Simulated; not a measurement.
KNi2S2:

```xyz
5
Lattice="-1.8955 1.8955 6.4145 1.8955 -1.8955 6.4145 1.8955 1.8955 -6.4145" Properties=species:S:1:pos:R:3 pbc="T T T"
Ni    1.8955    0.0000    3.2073
Ni    0.0000    1.8955    3.2073
K     0.0000    0.0000    0.0000
S     0.0000    0.0000    8.2106
S     0.0000    0.0000    4.6184
```

Base run:

| Property | Result |
| --- | --- |
| Program | unnamed code |
| Functional | PBEsol |
| Potentials or basis | built-in PAW |
| Cutoff | 420 eV (not typed: the program's choice for these potentials) |
| k mesh | 10 × 10 × 10 |
| Occupations | fermi-dirac, width 0.05 eV |
| Spin | no spin polarisation |

Its results: band gap on the k mesh none (metal or under the smearing width); pressure -8.8 GPa; largest force 2.027 eV/Å.

Question: The run is repeated on the same cell with these changes: spin from no spin polarisation to collinear spin, antiferromagnetic start. What comes out?

Answer: Band gap on the k mesh none (metal or under the smearing width); pressure -7.4 GPa; net moment 2.43 μB per cell; site moments Ni +0.94; K +0.01; S +0.19 μB; largest force 1.563 eV/Å.

Caveats: the PAW data sets come from PBE, with cores solved anew for the run's functional, which leaves a small shift of forces and pressure; forces of over 1 eV/Å show positions far from the minimum, so gaps and moduli don't describe the material at rest; the starting moments weren't kept (some runs).

Time and hardware: of two timed runs behind this (PBEsol single point; inputs of 5 atoms), the shorter took 16 s of wall time and the longer 2 min, on one thread of Intel Xeon at 2.3 GHz. Launch command: `dft run input.yaml --threads 1 --pin off --max-ram 3584MiB --backend cpu --events-out ev --progress --plain --runs-dir out`. The hosts were shared, so the times are rough. The program was a development build.
